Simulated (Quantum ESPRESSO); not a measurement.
# Sb2Ru (Pnnm) in Quantum ESPRESSO: notebook

One crystal, Sb2Ru, is run at these levels: PBEsol, LDA; tasks: band structure.

Everything below comes from runs of Quantum ESPRESSO 7.5. Logs are shortened: lines on timing, memory, paths and dates and some standing lists are left out, and cuts for length are marked.

**Experimental background.**

From “Huge Thermoelectric Power Factor: FeSb2 versus FeAs2 and RuSb2”, 2009, arxiv:0910.0784, for a bulk crystal of Sb2Ru: band gap 0.29 eV (from transport).

How close the calculation comes is told below.

### Step 1. The crystal as given

The structure is orthorhombic, space group Pnnm (No. 58). Conventional cell: a = 5.951 Å, b = 6.674 Å, c = 3.179 Å, α = 90.00°, β = 90.00°, γ = 90.00°. Sb (site symmetry m) is surrounded by 3 Ru at 2.63 to 2.65 Å and 1 Sb at 2.86 Å. Ru (site symmetry 2/m) is surrounded by 6 Sb at 2.63 to 2.65 Å.

### Step 2. Band structure, PBEsol

Contents of pw.in:

```
&CONTROL
  calculation = 'scf'
  prefix = 'pwscf'
  outdir = './tmp'
  pseudo_dir = './pseudo'
  tprnfor = .true.
  tstress = .true.
  disk_io = 'low'
/
&SYSTEM
  ibrav = 0
  celldm(1) = 8
  nat = 6
  ntyp = 2
  ecutwfc = 45
  ecutrho = 360
  nbnd = 60
  occupations = 'smearing'
  smearing = 'fd'
  degauss = 0.00367493
/
&ELECTRONS
  conv_thr = 1.2d-09
  electron_maxstep = 120
  mixing_beta = 0.5
/
ATOMIC_SPECIES
Sb   121.7600 sb_pbesol_v1.4.uspp.F.UPF
Ru   101.0700 ru_pbesol_v1.2.uspp.F.UPF
CELL_PARAMETERS alat
  1.4058145072622   0.0000000000000   0.0000000000000
  0.0000000000000   1.5765748841987   0.0000000000000
  0.0000000000000   0.0000000000000   0.7509299187732
ATOMIC_POSITIONS crystal
Sb     0.3188000000    0.8590000000    0.5000000000
Sb     0.6812000000    0.1410000000    0.5000000000
Sb     0.8188000000    0.6410000000    0.0000000000
Sb     0.1812000000    0.3590000000    0.0000000000
Ru     0.5000000000    0.5000000000    0.5000000000
Ru     0.0000000000    0.0000000000    0.0000000000
K_POINTS automatic
5 4 8 0 0 0
```

Contents of bands.in:

```
&CONTROL
  calculation = 'bands'
  prefix = 'pwscf'
  outdir = './tmp'
  pseudo_dir = './pseudo'
  disk_io = 'low'
  verbosity = 'high'
/
&SYSTEM
  ibrav = 0
  celldm(1) = 8
  nat = 6
  ntyp = 2
  ecutwfc = 45
  ecutrho = 360
  nbnd = 60
  occupations = 'smearing'
  smearing = 'fd'
  degauss = 0.00367493
/
&ELECTRONS
  conv_thr = 1d-08
  electron_maxstep = 120
  mixing_beta = 0.5
  diago_full_acc = .true.
  startingwfc = 'random'
/
ATOMIC_SPECIES
Sb   121.7600 sb_pbesol_v1.4.uspp.F.UPF
Ru   101.0700 ru_pbesol_v1.2.uspp.F.UPF
CELL_PARAMETERS alat
  1.4058145072622   0.0000000000000   0.0000000000000
  0.0000000000000   1.5765748841987   0.0000000000000
  0.0000000000000   0.0000000000000   0.7509299187732
ATOMIC_POSITIONS crystal
Sb     0.3188000000    0.8590000000    0.5000000000
Sb     0.6812000000    0.1410000000    0.5000000000
Sb     0.8188000000    0.6410000000    0.0000000000
Sb     0.1812000000    0.3590000000    0.0000000000
Ru     0.5000000000    0.5000000000    0.5000000000
Ru     0.0000000000    0.0000000000    0.0000000000
K_POINTS crystal
60
 0.0000000000  0.0000000000  0.0000000000 1
 0.0000000000  0.0000000000  0.0833333333 1
 0.0000000000  0.0000000000  0.1666666667 1
 0.0000000000  0.0000000000  0.2500000000 1
 0.0000000000  0.0000000000  0.3333333333 1
 0.0000000000  0.0000000000  0.4166666667 1
 0.0000000000  0.0000000000  0.5000000000 1
 0.1666666667  0.0000000000  0.5000000000 1
 0.3333333333  0.0000000000  0.5000000000 1
 0.5000000000  0.0000000000  0.5000000000 1
 0.5000000000  0.0000000000  0.4285714286 1
 0.5000000000  0.0000000000  0.3571428571 1
 0.5000000000  0.0000000000  0.2857142857 1
 0.5000000000  0.0000000000  0.2142857143 1
 0.5000000000  0.0000000000  0.1428571429 1
 0.5000000000  0.0000000000  0.0714285714 1
 0.5000000000  0.0000000000  0.0000000000 1
 0.3333333333  0.0000000000  0.0000000000 1
 0.1666666667  0.0000000000  0.0000000000 1
 0.0000000000  0.0000000000  0.0000000000 1
 0.0000000000  0.1666666667  0.0000000000 1
 0.0000000000  0.3333333333  0.0000000000 1
 0.0000000000  0.5000000000  0.0000000000 1
 0.0000000000  0.5000000000  0.0714285714 1
 0.0000000000  0.5000000000  0.1428571429 1
 0.0000000000  0.5000000000  0.2142857143 1
 0.0000000000  0.5000000000  0.2857142857 1
 0.0000000000  0.5000000000  0.3571428571 1
 0.0000000000  0.5000000000  0.4285714286 1
 0.0000000000  0.5000000000  0.5000000000 1
 0.1250000000  0.5000000000  0.5000000000 1
 0.2500000000  0.5000000000  0.5000000000 1
 0.3750000000  0.5000000000  0.5000000000 1
 0.5000000000  0.5000000000  0.5000000000 1
 0.5000000000  0.5000000000  0.4375000000 1
 0.5000000000  0.5000000000  0.3750000000 1
 0.5000000000  0.5000000000  0.3125000000 1
 0.5000000000  0.5000000000  0.2500000000 1
 0.5000000000  0.5000000000  0.1875000000 1
 0.5000000000  0.5000000000  0.1250000000 1
 0.5000000000  0.5000000000  0.0625000000 1
 0.5000000000  0.5000000000  0.0000000000 1
 0.3750000000  0.5000000000  0.0000000000 1
 0.2500000000  0.5000000000  0.0000000000 1
 0.1250000000  0.5000000000  0.0000000000 1
 0.0000000000  0.5000000000  0.0000000000 1
 0.5000000000  0.0000000000  0.0000000000 1
 0.5000000000  0.1250000000  0.0000000000 1
 0.5000000000  0.2500000000  0.0000000000 1
 0.5000000000  0.3750000000  0.0000000000 1
 0.5000000000  0.5000000000  0.0000000000 1
 0.0000000000  0.5000000000  0.5000000000 1
 0.0000000000  0.3333333333  0.5000000000 1
 0.0000000000  0.1666666667  0.5000000000 1
 0.0000000000  0.0000000000  0.5000000000 1
 0.5000000000  0.0000000000  0.5000000000 1
 0.5000000000  0.1250000000  0.5000000000 1
 0.5000000000  0.2500000000  0.5000000000 1
 0.5000000000  0.3750000000  0.5000000000 1
 0.5000000000  0.5000000000  0.5000000000 1
```

Potentials or basis: GBRV 1.5 PBEsol.

On the command line:

```sh
$ OMP_NUM_THREADS=1 mpirun -n 2 pw.x -nk 2 -in pw.in > pw.out
$ OMP_NUM_THREADS=1 mpirun -n 2 pw.x -nk 2 -in bands.in > bands.out
```

pw.out:

```text
This program is part of the open-source Quantum ESPRESSO suite
     for quantum simulation of materials; please cite
         "P. Giannozzi et al., J. Phys.:Condens. Matter 21 395502 (2009);
         "P. Giannozzi et al., J. Phys.:Condens. Matter 29 465901 (2017);
         "P. Giannozzi et al., J. Chem. Phys. 152 154105 (2020);
     in publications or presentations arising from this work. More details at

     Message from routine setup:
     using ibrav=0 with symmetry is DISCOURAGED, use correct ibrav instead

     K-points division:     npool     =       2
     Subspace diagonalization in iterative solution of the eigenvalue problem:
     a serial algorithm will be used

     G-vector sticks info
     --------------------
     sticks:   dense  smooth     PW     G-vecs:    dense   smooth      PW
     Sum        4055    2021    607                98283    34733    5637

     Using Slab Decomposition

     bravais-lattice index     =            0
     lattice parameter (alat)  =       8.0000  a.u.
     unit-cell volume          =     852.1420 (a.u.)^3
     number of atoms/cell      =            6
     number of atomic types    =            2
     number of electrons       =        92.00
     number of Kohn-Sham states=           60
     kinetic-energy cutoff     =      45.0000  Ry
     charge density cutoff     =     360.0000  Ry
     scf convergence threshold =      1.2E-09
     mixing beta               =       0.5000
     number of iterations used =            8  plain     mixing
     Exchange-correlation= SLA  PW   PSX  PSC
                           (   1   4  10   8   0   0   0)

     celldm(1)=   8.000000  celldm(2)=   0.000000  celldm(3)=   0.000000
     celldm(4)=   0.000000  celldm(5)=   0.000000  celldm(6)=   0.000000

     crystal axes: (cart. coord. in units of alat)
               a(1) = (   1.405815   0.000000   0.000000 )
               a(2) = (   0.000000   1.576575   0.000000 )
               a(3) = (   0.000000   0.000000   0.750930 )

     reciprocal axes: (cart. coord. in units 2 pi/alat)
               b(1) = (  0.711331  0.000000  0.000000 )
               b(2) = (  0.000000  0.634286  0.000000 )
               b(3) = (  0.000000  0.000000  1.331682 )

     PseudoPot. # 1 for Sb read from file:
     sb_pbesol_v1.4.uspp.F.UPF
     Pseudo is Ultrasoft + core correction, Zval = 15.0
     Generated by new atomic code, or converted to UPF format
     Using radial grid of  891 points,  6 beta functions with:
                l(1) =   0
                l(2) =   0
                l(3) =   1
                l(4) =   1
                l(5) =   2
                l(6) =   2
     Q(r) pseudized with  8 coefficients,  rinner =    1.350   1.350   1.350
                                                       1.350   1.350

     PseudoPot. # 2 for Ru read from file:
     ru_pbesol_v1.2.uspp.F.UPF
     Pseudo is Ultrasoft + core correction, Zval = 16.0
     Generated by new atomic code, or converted to UPF format
     Using radial grid of  967 points,  6 beta functions with:
                l(1) =   0
                l(2) =   0
                l(3) =   1
                l(4) =   1
                l(5) =   2
                l(6) =   2
     Q(r) pseudized with  8 coefficients,  rinner =    1.300   1.300   1.300
                                                       1.300   1.300

     atomic species   valence    mass     pseudopotential
     Sb               15.00   121.76000     Sb( 1.00)
     Ru               16.00   101.07000     Ru( 1.00)

      8 Sym. Ops., with inversion, found ( 4 have fractional translation)

   Cartesian axes

     site n.     atom                  positions (alat units)
         1        Sb     tau(   1) = (   0.4481737   1.3542778   0.3754650  )
         2        Sb     tau(   2) = (   0.9576408   0.2222971   0.3754650  )
         3        Sb     tau(   3) = (   1.1510809   1.0105845   0.0000000  )
         4        Sb     tau(   4) = (   0.2547336   0.5659904   0.0000000  )
         5        Ru     tau(   5) = (   0.7029073   0.7882874   0.3754650  )
         6        Ru     tau(   6) = (   0.0000000   0.0000000   0.0000000  )

     number of k points=    45  Fermi-Dirac smearing, width (Ry)=  0.0037
                       cart. coord. in units 2pi/alat
        k(    1) = (   0.0000000   0.0000000   0.0000000), wk =   0.0125000
        k(    2) = (   0.0000000   0.0000000   0.1664603), wk =   0.0250000
        k(    3) = (   0.0000000   0.0000000   0.3329205), wk =   0.0250000
        k(    4) = (   0.0000000   0.0000000   0.4993808), wk =   0.0250000
        k(    5) = (   0.0000000   0.0000000  -0.6658411), wk =   0.0125000
        k(    6) = (   0.0000000   0.1585716   0.0000000), wk =   0.0250000
[... 37 lines left out ...]
        k(   44) = (   0.2845326  -0.3171432   0.4993808), wk =   0.0500000
        k(   45) = (   0.2845326  -0.3171432  -0.6658411), wk =   0.0250000

     Dense  grid:    98283 G-vectors     FFT dimensions: (  72,  80,  40)

     Smooth grid:    34733 G-vectors     FFT dimensions: (  50,  54,  30)

     Check: negative core charge=   -0.000003

     Initial potential from superposition of free atoms

     starting charge      85.9999, renormalised to      92.0000

     negative rho (up, down):  1.445E-01 0.000E+00
     Starting wfcs are   62 randomized atomic wfcs

     Self-consistent Calculation

     iteration #  1     ecut=    45.00 Ry     beta= 0.50
     Davidson diagonalization with overlap
     ethr =  1.00E-02,  avg # of iterations =  6.3

     negative rho (up, down):  1.417E-01 0.000E+00

     total energy              =   -1124.64164395 Ry
     estimated scf accuracy    <       7.95312622 Ry

     iteration #  2     ecut=    45.00 Ry     beta= 0.50
     Davidson diagonalization with overlap
     ethr =  8.64E-03,  avg # of iterations =  2.0

     negative rho (up, down):  1.391E-01 0.000E+00

     total energy              =   -1125.12613254 Ry
     estimated scf accuracy    <       8.88114114 Ry
[... 64 lines left out ...]
     iteration # 10     ecut=    45.00 Ry     beta= 0.50
     Davidson diagonalization with overlap
     ethr =  5.63E-12,  avg # of iterations =  3.1

     negative rho (up, down):  1.385E-01 0.000E+00

     total energy              =   -1127.00560849 Ry
     estimated scf accuracy    <          1.9E-09 Ry

     iteration # 11     ecut=    45.00 Ry     beta= 0.50
     Davidson diagonalization with overlap
     ethr =  2.05E-12,  avg # of iterations =  2.0

     negative rho (up, down):  1.385E-01 0.000E+00

     End of self-consistent calculation

          k = 0.0000 0.0000 0.0000 (  4359 PWs)   bands (ev):

   -57.4230 -57.4228 -27.5762 -27.5758 -27.5301 -27.5293 -27.3217 -27.3209
   -14.1630 -14.1567 -14.0758 -14.0740 -14.0498 -14.0349 -14.0035 -13.9893
   -13.9871 -13.9747 -13.9662 -13.9649 -13.9559 -13.9545 -13.9527 -13.9472
   -13.9183 -13.8986 -13.8784 -13.8655   2.1990   4.2805   5.2342   5.6291
     8.8679   9.5218  10.7638  11.2543  11.6484  11.9271  12.2339  12.7685
    12.9464  12.9708  13.5024  13.9823  14.0107  14.0503  16.4249  17.0999
    18.1965  18.6577  19.3101  19.9585  20.1730  21.3657  21.6667  22.4367
    23.3703  23.8634  24.1291  24.4255

          k = 0.0000 0.0000 0.1665 (  4347 PWs)   bands (ev):

   -57.4220 -57.4218 -27.5746 -27.5743 -27.5454 -27.5447 -27.3202 -27.3195
   -14.1478 -14.1417 -14.0564 -14.0561 -14.0545 -14.0424 -14.0068 -13.9949
   -13.9812 -13.9707 -13.9697 -13.9637 -13.9623 -13.9613 -13.9547 -13.9518
   -13.9165 -13.8981 -13.8774 -13.8661   2.4342   4.4847   5.4063   5.7764
     9.1336   9.7508  10.9748  11.0733  11.7227  11.8170  12.1520  12.8121
    13.1160  13.1741  13.4653  13.7328  13.8861  13.9358  15.6787  16.5142
    17.6203  18.1523  19.0069  19.6918  19.6922  20.1807  20.5896  22.4104
    24.2127  24.2460  24.2730  24.5559
[... 454 lines left out ...]
   -57.4172 -57.4172 -27.6186 -27.6186 -27.5671 -27.5671 -27.3132 -27.3132
   -14.0874 -14.0874 -14.0757 -14.0757 -14.0280 -14.0280 -13.9955 -13.9955
   -13.9844 -13.9844 -13.9627 -13.9627 -13.9566 -13.9566 -13.9299 -13.9299
   -13.9007 -13.9007 -13.8757 -13.8757   5.0420   5.0420   6.3845   6.3845
     9.8640   9.8640  10.4780  10.4780  11.5719  11.5719  12.0243  12.0243
    12.9420  12.9420  13.2210  13.2210  14.3598  14.3598  15.1377  15.1377
    16.7204  16.7204  17.9097  17.9097  19.0973  19.0973  20.3571  20.3571
    21.1005  21.1005  22.6124  22.6124

          k = 0.2845-0.3171-0.6658 (  4316 PWs)   bands (ev):

   -57.4163 -57.4163 -27.6338 -27.6338 -27.5656 -27.5656 -27.3118 -27.3118
   -14.0875 -14.0875 -14.0726 -14.0726 -14.0339 -14.0339 -14.0016 -14.0016
   -13.9883 -13.9883 -13.9563 -13.9563 -13.9422 -13.9422 -13.9195 -13.9195
   -13.9005 -13.9005 -13.8751 -13.8751   5.5107   5.5107   7.0722   7.0722
     9.2078   9.2078   9.8243   9.8243  11.4792  11.4792  11.9640  11.9640
    12.9999  12.9999  13.1037  13.1037  14.5886  14.5886  15.3035  15.3035
    17.1251  17.1251  17.7391  17.7391  19.3473  19.3473  19.7681  19.7681
    20.7513  20.7513  22.0928  22.0928

     the Fermi energy is    14.6811 ev

!    total energy              =   -1127.00560849 Ry
     estimated scf accuracy    <          1.9E-10 Ry
     smearing contrib. (-TS)   =      -0.00020210 Ry
     internal energy E=F+TS    =   -1127.00540640 Ry

     The total energy is F=E-TS. E is the sum of the following terms:
     one-electron contribution =    -403.29852559 Ry
     hartree contribution      =     260.11789694 Ry
     xc contribution           =    -226.38888580 Ry
     ewald contribution        =    -757.43589195 Ry

     convergence has been achieved in  11 iterations

     negative rho (up, down):  1.385E-01 0.000E+00

     Forces acting on atoms (cartesian axes, Ry/au):

     atom    1 type  1   force =    -0.00256700   -0.00601384    0.00000000
     atom    2 type  1   force =     0.00256700    0.00601384    0.00000000
     atom    3 type  1   force =    -0.00256700    0.00601384    0.00000000
     atom    4 type  1   force =     0.00256700   -0.00601384    0.00000000
     atom    5 type  2   force =     0.00000000    0.00000000   -0.00000000
     atom    6 type  2   force =     0.00000000    0.00000000   -0.00000000

     Total force =     0.013078     Total SCF correction =     0.000020

     Computing stress (Cartesian axis) and pressure

     negative rho (up, down):  1.385E-01 0.000E+00
          total   stress  (Ry/bohr**3)                   (kbar)     P=       -2.88
   0.00000324   0.00000000   0.00000000            0.48        0.00        0.00
   0.00000000  -0.00004331   0.00000000            0.00       -6.37        0.00
   0.00000000   0.00000000  -0.00001867            0.00        0.00       -2.75

=------------------------------------------------------------------------------=
   JOB DONE.
=------------------------------------------------------------------------------=
```

It took 2.6 min on 2 MPI ranks of Intel Xeon 6975P-C (Granite Rapids), shared host; peak memory 0.68 GiB.

What came out:

- Free energy: -15333.6925 eV
- Pressure: -0.3 GPa
- Largest force: 0.168 eV/Å
- Band gap on the k mesh: 0.14 eV, indirect (least direct gap 0.49 eV)
- Band gap along the path: 0.02 eV, indirect (least direct gap 0.59 eV)

Forces on the atoms (eV/Å):
```
Sb  -0.066 -0.155  0.000
Sb   0.066  0.155  0.000
Sb  -0.066  0.155  0.000
Sb   0.066 -0.155  0.000
Ru   0.000  0.000  0.000
Ru   0.000  0.000  0.000
```

Stress tensor (GPa, compression positive):
```
 0.05  0.00  0.00
 0.00 -0.64  0.00
 0.00  0.00 -0.27
```

Levels at the corners of the path, in eV from the valence-band top:
```
point  band 43  band 44  band 45  band 46  band 47  band 48  band 49  band 50
    Γ    -1.21    -0.73    -0.70    -0.66     1.71     2.39     3.49     3.95
    X    -1.41    -1.41    -0.74    -0.74     0.56     0.56     1.91     1.91
    S    -1.63    -1.63    -1.00    -1.00     0.96     0.96     1.89     1.89
    Y    -0.85    -0.85    -0.75    -0.75     2.80     2.80     3.88     3.88
    Γ    -1.21    -0.73    -0.70    -0.66     1.71     2.39     3.49     3.95
    Z    -0.78    -0.78    -0.58    -0.58     2.33     2.33     2.79     2.79
    U    -1.75    -1.75    -0.23    -0.23     0.50     0.50     0.90     0.90
    R    -1.62    -1.62     0.00     0.00     0.59     0.59     2.32     2.32
    T    -0.90    -0.90    -0.68    -0.68     1.34     1.34     4.21     4.21
    Z    -0.78    -0.78    -0.58    -0.58     2.33     2.33     2.79     2.79
    Y    -0.85    -0.85    -0.75    -0.75     2.80     2.80     3.88     3.88
    T    -0.90    -0.90    -0.68    -0.68     1.34     1.34     4.21     4.21
    U    -1.75    -1.75    -0.23    -0.23     0.50     0.50     0.90     0.90
    X    -1.41    -1.41    -0.74    -0.74     0.56     0.56     1.91     1.91
    S    -1.63    -1.63    -1.00    -1.00     0.96     0.96     1.89     1.89
    R    -1.62    -1.62     0.00     0.00     0.59     0.59     2.32     2.32
```

Caveat: spin-orbit coupling is left out, which moves the levels of the heavy elements; the mesh misses the band edges, which the band path finds closer together.

[end of part 1 of 2]
